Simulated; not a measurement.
Na2TiSi4H4O13: a run for the field gradients

```yaml
crystal:
  lattice:
    - [7.374, 0.0, 0.0]
    - [0.0, 7.374, 0.0]
    - [0.0, 0.0, 10.709]
  atoms:
    - { symbol: Na, position: [0.0, 0.0, 0.1652935873] }
    - { symbol: Na, position: [0.5, 0.5, 0.1652935873] }
    - { symbol: Na, position: [0.5, 0.5, 0.8347064127] }
    - { symbol: Na, position: [0.0, 0.0, 0.8347064127] }
    - { symbol: Ti, position: [0.0, 0.5, 0.2163813245] }
    - { symbol: Ti, position: [0.5, 0.0, 0.7836186755] }
    - { symbol: Si, position: [0.3206144895, 0.2429179603, 0.3536746936] }
    - { symbol: Si, position: [0.2570820397, 0.8206144895, 0.3536746936] }
    - { symbol: Si, position: [0.6793855105, 0.7570820397, 0.3536746936] }
    - { symbol: Si, position: [0.7429179603, 0.1793855105, 0.3536746936] }
    - { symbol: Si, position: [0.8206144895, 0.2570820397, 0.6463253064] }
    - { symbol: Si, position: [0.7570820397, 0.6793855105, 0.6463253064] }
    - { symbol: Si, position: [0.1793855105, 0.7429179603, 0.6463253064] }
    - { symbol: Si, position: [0.2429179603, 0.3206144895, 0.6463253064] }
    - { symbol: H, position: [0.1285561512, 0.2810721564, 0.0120123416] }
    - { symbol: H, position: [0.2189278436, 0.6285561512, 0.0120123416] }
    - { symbol: H, position: [0.8714438488, 0.7189278436, 0.0120123416] }
    - { symbol: H, position: [0.7810721564, 0.3714438488, 0.0120123416] }
    - { symbol: H, position: [0.6285561512, 0.2189278436, 0.9879876584] }
    - { symbol: H, position: [0.7189278436, 0.8714438488, 0.9879876584] }
    - { symbol: H, position: [0.3714438488, 0.7810721564, 0.9879876584] }
    - { symbol: H, position: [0.2810721564, 0.1285561512, 0.9879876584] }
    - { symbol: O, position: [0.2468196131, 0.0385887623, 0.3235724542] }
    - { symbol: O, position: [0.4614112377, 0.7468196131, 0.3235724542] }
    - { symbol: O, position: [0.7531803869, 0.9614112377, 0.3235724542] }
    - { symbol: O, position: [0.5385887623, 0.2531803869, 0.3235724542] }
    - { symbol: O, position: [0.7468196131, 0.4614112377, 0.6764275458] }
    - { symbol: O, position: [0.9614112377, 0.7531803869, 0.6764275458] }
    - { symbol: O, position: [0.2531803869, 0.5385887623, 0.6764275458] }
    - { symbol: O, position: [0.0385887623, 0.2468196131, 0.6764275458] }
    - { symbol: O, position: [0.231140347, 0.3878908458, 0.2606843872] }
    - { symbol: O, position: [0.1121091542, 0.731140347, 0.2606843872] }
    - { symbol: O, position: [0.768859653, 0.6121091542, 0.2606843872] }
    - { symbol: O, position: [0.8878908458, 0.268859653, 0.2606843872] }
    - { symbol: O, position: [0.731140347, 0.1121091542, 0.7393156128] }
    - { symbol: O, position: [0.6121091542, 0.768859653, 0.7393156128] }
    - { symbol: O, position: [0.268859653, 0.8878908458, 0.7393156128] }
    - { symbol: O, position: [0.3878908458, 0.231140347, 0.7393156128] }
    - { symbol: O, position: [0.0, 0.5, 0.0546314203] }
    - { symbol: O, position: [0.5, 0.0, 0.9453685797] }
    - { symbol: O, position: [0.2872240177, 0.2872240177, 0.5] }
    - { symbol: O, position: [0.2127759823, 0.7872240177, 0.5] }
    - { symbol: O, position: [0.7127759823, 0.7127759823, 0.5] }
    - { symbol: O, position: [0.7872240177, 0.2127759823, 0.5] }
    - { symbol: O, position: [0.150108225, 0.150108225, 0.0] }
    - { symbol: O, position: [0.349891775, 0.650108225, 0.0] }
    - { symbol: O, position: [0.849891775, 0.849891775, 0.0] }
    - { symbol: O, position: [0.650108225, 0.349891775, 0.0] }
kpoints:
  mp_grid: { grid: [3, 3, 2] }
scf:
  occupations: { method: fermi_dirac, width: 0.02 }
hamiltonian:
  xc: pbe
  pseudopotentials: { kind: nc, accuracy: standard }
output:
  forces: true
  stress: true
  populations: true
  efg:
    quadrupole_moments_barn: { Na: 0.104, Ti: 0.247, H: 0.00285783, O: -0.02558 }
    contact_densities: true
```

```sh
dft run input.yaml --threads 1 --pin off --max-ram 3072MiB --backend cpu --events-out ev --progress --plain --runs-dir out
```

**Question.** What happens when this input is run?

**Answer.** The input was rejected before any iteration. The program says:

```
Error: output.efg without hamiltonian.pseudopotentials.kind: paw|paw_fr|all_electron or hamiltonian.pseudopotentials.kind: all_electron — the all-electron EFG reconstruction needs the PAW one-centre densities; drop the efg request, or set kind: paw (paw_fr under spin-orbit coupling) (under a functional that reads the kinetic-energy density, kind: paw is refused in some combinations and carries risks of its own in the rest: see hamiltonian.xc for the refusals and hamiltonian.pseudopotentials.kind for the risks, both in the input reference; kind: paw is refused beside gw.static_remainder)
```

Against a sound input the change was `hamiltonian.pseudopotentials`: {kind: paw} → {kind: nc, accuracy: standard}.

With the sound settings the run converges and gives V_zz (10²¹ V/m²) Na 0.73 (η 0.08), Ti 2.20 (η 0.00), Si -2.36 (η 0.23), H 3.43 (η 0.12), O23 9.20 (η 0.28), O31 6.04 (η 0.39), among others; a site carries the number of its first atom in the input. These hold for the positions as typed, which a relaxation reached. The lattice is static: at room temperature water may turn and average the couplings of its hydrogen. The entry's hydrogen positions were far off; the other atoms hardly move on relaxation.
